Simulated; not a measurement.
# CoPd (R-3m): a series of runs

Runs on CoPd. Level: LDA. Tasks: single point, equation of state.

All numbers are computed with an electronic-structure code; they aren't measurements. Logs are shortened: lines on timing, memory, paths and dates and some standing lists are left out, and cuts for length are marked.

**1. The structure**

Symmetry: R-3m, No. 166, trigonal system. The conventional cell has a = 2.692 Å, b = 2.692 Å, c = 12.882 Å, α = 90.00°, β = 90.00°, γ = 120.00°. Pd (site symmetry -3m) has 6 Co at 2.65 Å and 6 Pd at 2.69 Å as nearest neighbours. Co (site symmetry -3m) is surrounded by 6 Pd at 2.65 Å and 6 Co at 2.69 Å.

The cell comes from a database or a generator and needn't be the stable form of this composition.

**2. Single point, LDA, collinear spin, ferromagnetic start, 12.66 Å³/atom (volume scaled by 0.94)**

input.yaml

```yaml
crystal:
  lattice:
    - [1.3184573326, 0.7612116959, 4.2062637792]
    - [-1.3184573326, 0.7612116959, 4.2062637792]
    - [0.0, -1.5224233917, 4.2062637792]
  atoms:
    - { symbol: Pd, position: [0.5, 0.5, 0.5] }
    - { symbol: Co, position: [0.0, 0.0, 0.0], spin: 2.0 }
hamiltonian:
  xc: lda
  pseudopotentials: { kind: paw }
magnetization:
  spin_polarized: true
kpoints:
  mp_grid: { grid: [11, 11, 11] }
scf:
  occupations: { method: fermi_dirac, width: 0.05 }
output:
  forces: true
  stress: true
  eigenvalues: true
```

Potentials or basis: built-in PAW.

Started as:

```console
$ dft run input.yaml --threads 2 --pin off --max-ram 5632MiB --backend cpu --events-out ev --progress --plain --runs-dir out
```

The log of the run:

```text
Warning: RAYON_NUM_THREADS=2 ignored (pool sized by the plan → 2); use --threads N
basis.fft_grid_basis auto: the FFT boxes are laid along the combinations [[1, 0, -1], [0, 1, -1], [0, 0, 1]] of the cell's own vectors, 2.637, 2.637 and 4.473 Å long. The dense box has 18×18×30 points. Along the cell's own vectors, as sized, it would have 30×30×30, 2.78 times as many. Of the 12 symmetry operations that the crystal satisfies within crystal.symmetry.tolerance (time reversal apart; of a slab, those that keep its plane) the dense box along the cell's own vectors carries 12, and the one as laid loses 8 of those. basis.fft_grid_basis: typed keeps the cell's own vectors: state it where this run's energies or levels are differenced outside the engine with another run's, or held beside a run that keeps those vectors.
Engine: dft, aarch64-unknown-linux-gnu
Pseudopotentials: kind: paw
Pseudopotential: Pd, paw, valence charge 18, recommended cutoff 420 eV (normal), Pd.paw
Pseudopotential: Co, paw, valence charge 17, recommended cutoff 420 eV (normal), Co.paw
Functional definition: SPW92
  exchange = slater_x
  correlation = pw_c
Crystal: 2 atoms, lattice volume = 25.329 Å³
Basis set: ecut = 420 eV, 501 PW (Γ), FFT grids on a1−a3, a2−a3, a3
Bands: 23, of which v1, the nominal top of the filled ones, is band 18 counted from 1 (17 counted from 0)
Symmetry: 12 space group operations
Space group: R-3m (ITA 166), of the structure as read, at distance tolerance 2.9e-5 Å
Magnetic group: BNS 166.97 (UNI 1327), of the structure as read, at distance tolerance 2.9e-5 Å
k-points: 146 of 1331
Non-local potential: Pd, projectors of the file, l = 0: 2, l = 1: 2, l = 2: 2, l = 3: 1
Non-local potential: Co, projectors of the file, l = 0: 3, l = 1: 2, l = 2: 3, l = 3: 1
PAW form: soft (Blöchl's): semilocal exchange-correlation on the pseudo side does not see the compensation charge
PAW frozen core: Pd, regenerated for the run's functional, and the local potential with it (the file was generated under x = pbe(κ = 0.804, μ = 0.2195149727645171), c = pbe(β = 0.06672455060314922))
PAW frozen core: Co, regenerated for the run's functional, and the local potential with it (the file was generated under x = pbe(κ = 0.804, μ = 0.2195149727645171), c = pbe(β = 0.06672455060314922))
PAW one-centre angular grid: Pd, 590 points (default); XC on 64 Gauss nodes
PAW one-centre angular grid: Co, 590 points (default); XC on 64 Gauss nodes
Initial density: superposition of atomic densities (chi_scale 0.1, normalization cell)
Starting moments: Σ|m| = 2 μB on 1 of 2 sites
Initial wavefunctions: pseudopotential atomic-orbital guess
Functional: x = slater, c = lda
SCF iter   1: F=—  HF=-11908.764348 eV  |F-HF|=—  |Δ(HF+E_count)|=         —  Δρ=1.87e-1 (↑1.24e-1 ↓1.87e-1)  dr2=3.36e1  dr2_m=1.31e0  M=1.158 μB ∫|m|=1.194 μB  β_m=0.30  ethr=3.10e-3  ⟨swp⟩=5.6  Hψ=26575  notcnv=0
Mixer restart at iter 1: flushing history
preconditioner: auto → none  [metal: Δε(μ)=0.002 eV  Ē_g=9.310 eV  σ=0.050 eV  W_gap=0.01  n_scr=8 (ndim 8)  ℏωp=32.2 eV  f_vac=0.000  D(μ)=3.01/eV (n_scr^D=36)  sad-step TF]
SCF iter   2: F=—  HF=-11907.646597 eV  |F-HF|=—  |Δ(HF+E_count)|=    1.12e0  Δρ=6.85e-2 (↑4.19e-2 ↓6.85e-2)  dr2=5.86e0  dr2_m=5.05e-2  M=1.800 μB ∫|m|=1.860 μB  β_m=0.36  ethr=3.10e-3  ⟨swp⟩=2.9  Hψ=14862  notcnv=0  defer=59
SCF iter   3: F=—  HF=-11907.193643 eV  |F-HF|=—  |Δ(HF+E_count)|=   4.53e-1  Δρ=5.43e-2 (↑4.40e-2 ↓5.43e-2)  dr2=6.57e-1  dr2_m=3.59e-1  M=2.136 μB ∫|m|=2.232 μB  β_m=0.39  ethr=3.10e-3  ⟨swp⟩=2.9  Hψ=13631  notcnv=0  defer=59
SCF iter   4: F=—  HF=-11907.179385 eV  |F-HF|=—  |Δ(HF+E_count)|=   1.43e-2  Δρ=5.40e-2 (↑1.87e-2 ↓5.40e-2)  dr2=6.24e-1  dr2_m=1.99e-1  M=2.162 μB ∫|m|=2.271 μB  β_m=0.37  ethr=1.88e-3  ⟨swp⟩=2.4  Hψ=11523  notcnv=0  defer=85
SCF iter   5: F=—  HF=-11907.067207 eV  |F-HF|=—  |Δ(HF+E_count)|=   1.12e-1  Δρ=1.65e-2 (↑1.42e-2 ↓1.65e-2)  dr2=7.65e-3  dr2_m=5.26e-2  M=2.148 μB ∫|m|=2.263 μB  β_m=0.55  ethr=1.78e-3  ⟨swp⟩=2.1  Hψ=9228  notcnv=0  defer=85
SCF iter   6: F=—  HF=-11907.079062 eV  |F-HF|=—  |Δ(HF+E_count)|=   1.19e-2  Δρ=5.47e-3 (↑3.20e-3 ↓5.47e-3)  dr2=5.97e-3  dr2_m=2.99e-3  M=2.144 μB ∫|m|=2.276 μB  β_m=0.55  ethr=2.19e-5  ⟨swp⟩=2.0  Hψ=13958  notcnv=0  defer=85
SCF iter   7: F=—  HF=-11907.084878 eV  |F-HF|=—  |Δ(HF+E_count)|=         —  Δρ=4.66e-3 (↑3.15e-3 ↓4.66e-3)  dr2=6.36e-3  dr2_m=1.87e-3  M=2.143 μB ∫|m|=2.277 μB  β_m=0.55  ethr=1.71e-5  ⟨swp⟩=2.4  Hψ=8834  notcnv=0  defer=85
Mixer restart at iter 7: flushing history
SCF iter   8: F=—  HF=-11907.093474 eV  |F-HF|=—  |Δ(HF+E_count)|=   8.60e-3  Δρ=4.76e-3 (↑3.82e-3 ↓4.76e-3)  dr2=1.41e-2  dr2_m=2.86e-4  M=2.146 μB ∫|m|=2.283 μB  β_m=0.41  ethr=1.71e-5  ⟨swp⟩=2.1  Hψ=13408  notcnv=0  defer=85
SCF iter   9: F=—  HF=-11907.089694 eV  |F-HF|=—  |Δ(HF+E_count)|=   3.78e-3  Δρ=2.34e-3 (↑8.89e-4 ↓2.34e-3)  dr2=1.17e-3  dr2_m=4.97e-4  M=2.141 μB ∫|m|=2.278 μB  β_m=0.47  ethr=1.71e-5  ⟨swp⟩=2.2  Hψ=11900  notcnv=0  defer=85
SCF iter  10: F=—  HF=-11907.091018 eV  |F-HF|=—  |Δ(HF+E_count)|=   1.32e-3  Δρ=1.73e-3 (↑8.12e-4 ↓1.73e-3)  dr2=7.55e-4  dr2_m=1.68e-4  M=2.139 μB ∫|m|=2.277 μB  β_m=0.46  ethr=3.34e-6  ⟨swp⟩=1.7  Hψ=8748  notcnv=0  defer=85
SCF iter  11: F=—  HF=-11907.091283 eV  |F-HF|=—  |Δ(HF+E_count)|=   2.66e-4  Δρ=8.22e-4 (↑2.16e-4 ↓8.22e-4)  dr2=1.21e-4  dr2_m=6.08e-5  M=2.138 μB ∫|m|=2.277 μB  β_m=0.63  ethr=2.16e-6  ⟨swp⟩=2.0  Hψ=8425  notcnv=0  defer=85
SCF iter  12: F=—  HF=-11907.091290 eV  |F-HF|=—  |Δ(HF+E_count)|=   7.03e-6  Δρ=3.39e-4 (↑4.52e-5 ↓3.39e-4)  dr2=3.52e-5  dr2_m=5.74e-6  M=2.138 μB ∫|m|=2.277 μB  β_m=0.60  ethr=3.45e-7  ⟨swp⟩=2.1  Hψ=8825  notcnv=0  defer=85
SCF iter  13: F=—  HF=-11907.091291 eV  |F-HF|=—  |Δ(HF+E_count)|=   1.03e-6  Δρ=7.92e-5 (↑2.35e-5 ↓7.92e-5)  dr2=2.26e-6  dr2_m=2.07e-7  M=2.138 μB ∫|m|=2.277 μB  β_m=0.64  ethr=1.01e-7  ⟨swp⟩=1.2  Hψ=6780  notcnv=0  defer=85
SCF iter  14: F=—  HF=-11907.091291 eV  |F-HF|=—  |Δ(HF+E_count)|=   6.34e-8  Δρ=2.96e-6 (↑2.83e-6 ↓2.96e-6)  dr2=2.79e-9  dr2_m=1.08e-9  M=2.138 μB ∫|m|=2.277 μB  β_m=0.71  ethr=6.46e-9  ⟨swp⟩=1.8  Hψ=7341  notcnv=0  defer=85
SCF iter  15: F=-11907.091291 eV  HF=-11907.091291 eV  |F-HF|=1.09e-9  |Δ(HF+E_count)|=   5.16e-9  Δρ=2.17e-6 (↑8.16e-7 ↓2.17e-6)  dr2=1.41e-9  dr2_m=1.79e-10  M=2.138 μB ∫|m|=2.277 μB  ethr=7.96e-12  ⟨swp⟩=2.7  Hψ=21749  notcnv=0
SCF 1 converged in 15 iterations: F = -11907.091291 eV  dr2 = 1.41e-9
SCF converged after 15 iterations
Magnetization: 2.1381 μB (18.5690 up, 16.4310 down)
Absolute magnetization: 2.2772 μB (∫|ρ↑−ρ↓|, with the PAW one-centre terms)
Spin contamination: 0.0442 ħ² per cell (⟨S²⟩ above its minimum at these occupations)
Per-site moments (μB) at R_I (Å): [(0.32201217891636313, 1.0709867017214494), (1.8786372643860771, 1.0709867017214494)]
Free energy (F): -11907.091291 eV
Harris-Foulkes:  -11907.091291 eV  (|F-HF|=1.09e-9)
Internal energy: -11907.074737 eV  (E = F + TS)
E sigma→0 (E₀):  -11907.083014 eV
Entropy (-TS):   -0.016554 eV (-8.277 meV/atom)
Fermi energy:    19.586604 eV
--- Per-component energies (eV) ---
  E_band       = -376.773364
  E_kinetic    = 966.312572
  E_local      = -4593.789277  (includes V_loc(G=0)·N_el)
  E_nonlocal   = 683.753166
  E_hartree    = 1902.102463
  E_xc         = -325.258849
  E_vxc        = -415.890838  (∫ρ·V_xc dr)
  E_paw        = -5075.578078  (= ΣΔE_a)
  E_vpaw       = -821.361426  (= ΣTr[D̂ρ^β])
  E_aug_tail   = 0.000194  (compensation charges beyond the density's cutoff)
  E_ewald      = -5465.715913
  E_core_change = 1.098984  (= ΣΔE_core)
  E_smearing   = -0.016554  (= −TS)
  E_closure    = -0.000000  (closes the sum)
  Σ components = -11907.091291   (vs F -11907.091291, Δ=0.00e0)
--- Forces (eV/Å), atoms counted from 1 ---
  atom   1  Pd     0.00000000     0.00000000     0.00000000
  atom   2  Co     0.00000000     0.00000000    -0.00000000
  max |Σ_I F_I| component: 2.69e-28 eV/Å
--- Stress (GPa, compression-positive) ---
       -5.447194       0.000000      -0.000000
        0.000000      -5.447194       0.000000
        0.000000       0.000000      -4.569502
  P = ⅓ Tr σ = -5.1546 GPa (-51.546 kbar)
--- Band table (eV; the first three rows and the last of 292) ---
  k-point 0 ↑: bands = ["-75.6999", "-65.1684", "-39.4418", "-39.2506", "-39.2506", "-31.0036", "-30.6590", "-30.6590", "11.0821", "13.5845", "15.9399", "15.9399", "16.6871", "16.6871", "16.7414", "17.9058", "17.9058", "18.9216", "18.9216", "19.8140", "26.3904", "36.6976", "38.9061"]
  k-point 1 ↑: bands = ["-75.6986", "-65.1632", "-39.4402", "-39.2612", "-39.2533", "-30.9987", "-30.6992", "-30.6686", "11.3672", "13.7897", "15.8030", "16.1216", "16.5208", "16.7564", "16.8091", "17.8166", "17.9407", "17.9671", "18.8553", "21.0453", "26.4748", "36.7540", "38.3572"]
  k-point 2 ↑: bands = ["-75.6950", "-65.1495", "-39.4359", "-39.2894", "-39.2603", "-30.9856", "-30.8062", "-30.6945", "12.1621", "14.2867", "15.5408", "16.0117", "16.5758", "16.9232", "16.9759", "17.1608", "17.6583", "18.0686", "18.6816", "22.6795", "26.8497", "34.3361", "37.5920"]
  k-point 145 ↓: bands = ["-73.5363", "-64.8979", "-37.3163", "-37.1735", "-37.1646", "-30.7078", "-30.4473", "-30.4167", "13.2386", "13.7301", "15.9451", "16.1899", "16.5891", "17.5784", "18.1170", "18.8173", "18.8918", "19.0116", "19.8250", "19.9657", "33.8329", "35.8488", "37.4241"]
```

It took 8.8 s on 2 threads of Arm Neoverse V1, shared host; peak memory 0.42 GiB.

Results:

* Free energy: -11907.0913 eV
* Pressure: -5.2 GPa
* Band gap on the k mesh: none (metal or under the smearing width)
* Net moment: 2.14 μB per cell
* Absolute moment: 2.28 μB per cell
* Site moments: Pd +0.32; Co +1.88 μB

Caveat: the PAW data sets come from PBE, with cores solved anew for the run's functional, which leaves a small shift of forces and pressure.

**3. Single point, LDA, collinear spin, ferromagnetic start, 12.93 Å³/atom (volume scaled by 0.96)**

input.yaml, as its differences from that of step 2:

```diff
@@ -2,5 +2,5 @@
   lattice:
-    - [1.3184573326, 0.7612116959, 4.2062637792]
-    - [-1.3184573326, 0.7612116959, 4.2062637792]
-    - [0.0, -1.5224233917, 4.2062637792]
+    - [1.3277425493, 0.7665725182, 4.2358863311]
+    - [-1.3277425493, 0.7665725182, 4.2358863311]
+    - [0.0, -1.5331450365, 4.2358863311]
   atoms:
@@ -21 +21,5 @@
   eigenvalues: true
+  write_density: true
+  write_potential: true
+  elf: true
+  volumetric_format: npy
```

Potentials or basis: built-in PAW.

Started as:

```console
$ dft run input.yaml --threads 2 --pin off --max-ram 5632MiB --backend cpu --events-out ev --progress --plain --runs-dir out
```

It took 11 s on 2 threads of Arm Neoverse V1, shared host; peak memory 0.43 GiB.

It converged, with:

| Item | Value |
| --- | --- |
| Free energy | -11907.0668 eV |
| Pressure | -9.3 GPa |
| Band gap on the k mesh | none (metal or under the smearing width) |
| Net moment | 2.15 μB per cell |
| Absolute moment | 2.29 μB per cell |
| Site moments | Pd +0.32; Co +1.90 μB |

Caveat: the PAW data sets come from PBE, with cores solved anew for the run's functional, which leaves a small shift of forces and pressure.

**4. Single point, LDA, collinear spin, ferromagnetic start, 13.20 Å³/atom (volume scaled by 0.98)**

input.yaml, as its differences from that of step 3:

```diff
@@ -2,5 +2,5 @@
   lattice:
-    - [1.3277425493, 0.7665725182, 4.2358863311]
-    - [-1.3277425493, 0.7665725182, 4.2358863311]
-    - [0.0, -1.5331450365, 4.2358863311]
+    - [1.3368996838, 0.7718593923, 4.2651002635]
+    - [-1.3368996838, 0.7718593923, 4.2651002635]
+    - [0.0, -1.5437187847, 4.2651002635]
   atoms:
```

Started as:

```console
$ dft run input.yaml --threads 2 --pin off --max-ram 5632MiB --backend cpu --events-out ev --progress --plain --runs-dir out
```

It took 11 s on 2 threads of Arm Neoverse V1, shared host; peak memory 0.43 GiB.

Results (log left out):

| Item | Value |
| --- | --- |
| Free energy | -11907.0291 eV |
| Pressure | -13.0 GPa |
| Band gap on the k mesh | none (metal or under the smearing width) |
| Net moment | 2.16 μB per cell |
| Absolute moment | 2.31 μB per cell |
| Site moments | Pd +0.31; Co +1.92 μB |

Caveat: the PAW data sets come from PBE, with cores solved anew for the run's functional, which leaves a small shift of forces and pressure.

**5. Single point, LDA, collinear spin, ferromagnetic start, 13.47 Å³/atom**

input.yaml, as its differences from that of step 4:

```diff
@@ -2,5 +2,5 @@
   lattice:
-    - [1.3368996838, 0.7718593923, 4.2651002635]
-    - [-1.3368996838, 0.7718593923, 4.2651002635]
-    - [0.0, -1.5437187847, 4.2651002635]
+    - [1.3459330638, 0.7770748167, 4.2939193827]
+    - [-1.3459330638, 0.7770748167, 4.2939193827]
+    - [0.0, -1.5541496334, 4.2939193827]
   atoms:
```

Started as:

```console
$ dft run input.yaml --threads 2 --pin off --max-ram 5632MiB --backend cpu --events-out ev --progress --plain --runs-dir out
```

Wall time 13 s (2 threads of Arm Neoverse V1, shared host); peak memory 0.43 GiB.

Results (log left out):

```yaml
Free_energy: -11906.9799 eV
Pressure: -16.2 GPa
Band_gap_on_the_k_mesh: none (metal or under the smearing width)
Net_moment: 2.17 μB per cell
Absolute_moment: 2.32 μB per cell
Site_moments: Pd +0.31; Co +1.93 μB
```

Caveat: the PAW data sets come from PBE, with cores solved anew for the run's functional, which leaves a small shift of forces and pressure.

**6. Single point, LDA, collinear spin, ferromagnetic start, 13.74 Å³/atom (volume scaled by 1.02)**

input.yaml, as its differences from that of step 5:

```diff
@@ -2,5 +2,5 @@
   lattice:
-    - [1.3459330638, 0.7770748167, 4.2939193827]
-    - [-1.3459330638, 0.7770748167, 4.2939193827]
-    - [0.0, -1.5541496334, 4.2939193827]
+    - [1.3548467876, 0.7822211575, 4.3223567636]
+    - [-1.3548467876, 0.7822211575, 4.3223567636]
+    - [0.0, -1.564442315, 4.3223567636]
   atoms:
```

Potentials or basis: built-in PAW.

Started as:

```console
$ dft run input.yaml --threads 2 --pin off --max-ram 5632MiB --backend cpu --events-out ev --progress --plain --runs-dir out
```

It took 11 s on 2 threads of Arm Neoverse V1, shared host; peak memory 0.44 GiB.

It converged, with:

* Free energy: -11906.9205 eV
* Pressure: -19.0 GPa
* Band gap on the k mesh: none (metal or under the smearing width)
* Net moment: 2.17 μB per cell
* Absolute moment: 2.33 μB per cell
* Site moments: Pd +0.30; Co +1.95 μB

Caveat: the PAW data sets come from PBE, with cores solved anew for the run's functional, which leaves a small shift of forces and pressure.

**7. Single point, LDA, collinear spin, ferromagnetic start, 14.01 Å³/atom (volume scaled by 1.04)**

input.yaml, as its differences from that of step 6:

```diff
@@ -2,5 +2,5 @@
   lattice:
-    - [1.3548467876, 0.7822211575, 4.3223567636]
-    - [-1.3548467876, 0.7822211575, 4.3223567636]
-    - [0.0, -1.564442315, 4.3223567636]
+    - [1.3636447405, 0.787300658, 4.3504248018]
+    - [-1.3636447405, 0.787300658, 4.3504248018]
+    - [0.0, -1.574601316, 4.3504248018]
   atoms:
```

Started as:

```console
$ dft run input.yaml --threads 2 --pin off --max-ram 5632MiB --backend cpu --events-out ev --progress --plain --runs-dir out
```

Wall time 11 s (2 threads of Arm Neoverse V1, shared host); peak memory 0.44 GiB.

The run converged. Its results:

| Item | Value |
| --- | --- |
| Free energy | -11906.8523 eV |
| Pressure | -21.5 GPa |
| Band gap on the k mesh | none (metal or under the smearing width) |
| Net moment | 2.18 μB per cell |
| Absolute moment | 2.34 μB per cell |
| Site moments | Pd +0.29; Co +1.96 μB |

Caveat: the PAW data sets come from PBE, with cores solved anew for the run's functional, which leaves a small shift of forces and pressure.

**8. Single point, LDA, collinear spin, ferromagnetic start, 14.28 Å³/atom (volume scaled by 1.06)**

input.yaml

```yaml
crystal:
  lattice:
    - [1.37233061, 0.7923154471, 4.378135261]
    - [-1.37233061, 0.7923154471, 4.378135261]
    - [0.0, -1.5846308942, 4.378135261]
  atoms:
    - { symbol: Pd, position: [0.5, 0.5, 0.5] }
    - { symbol: Co, position: [0.0, 0.0, 0.0], spin: 2.0 }
hamiltonian:
  xc: lda
  pseudopotentials: { kind: paw }
magnetization:
  spin_polarized: true
kpoints:
  mp_grid: { grid: [11, 11, 11] }
scf:
  occupations: { method: fermi_dirac, width: 0.05 }
output:
  forces: true
  stress: true
  eigenvalues: true
```

Started as:

```console
$ dft run input.yaml --threads 2 --pin off --max-ram 5632MiB --backend cpu --events-out ev --progress --plain --runs-dir out
```

Wall time 11 s (2 threads of Arm Neoverse V1, shared host); peak memory 0.44 GiB.

Results (log left out):

* Free energy: -11906.7764 eV
* Pressure: -23.6 GPa
* Band gap on the k mesh: none (metal or under the smearing width)
* Net moment: 2.18 μB per cell
* Absolute moment: 2.35 μB per cell
* Site moments: Pd +0.29; Co +1.97 μB

Caveat: the PAW data sets come from PBE, with cores solved anew for the run's functional, which leaves a small shift of forces and pressure.

**9. Equation of state, LDA, collinear spin, ferromagnetic start**

Potentials or basis: built-in PAW.

No new run: the results of the series are fitted here.

Results:

```
Equilibrium volume                        : 12.38 Å³/atom (rough: see the caveat)
Bulk modulus at fixed shape and positions : 236 GPa (rough)
```

Energy against volume, from the lowest point:
```csv
volume (Å³/atom),energy (meV/atom)
12.665,0.00
12.934,12.26
13.203,31.10
13.473,55.72
13.742,85.40
14.012,119.51
14.281,157.45
```

Caveat: the minimum lies near or beyond the end of the volumes run; the cell was scaled at fixed shape and fractional positions, which overstates the stiffness of a crystal with free parameters, most of all of layers and chains.
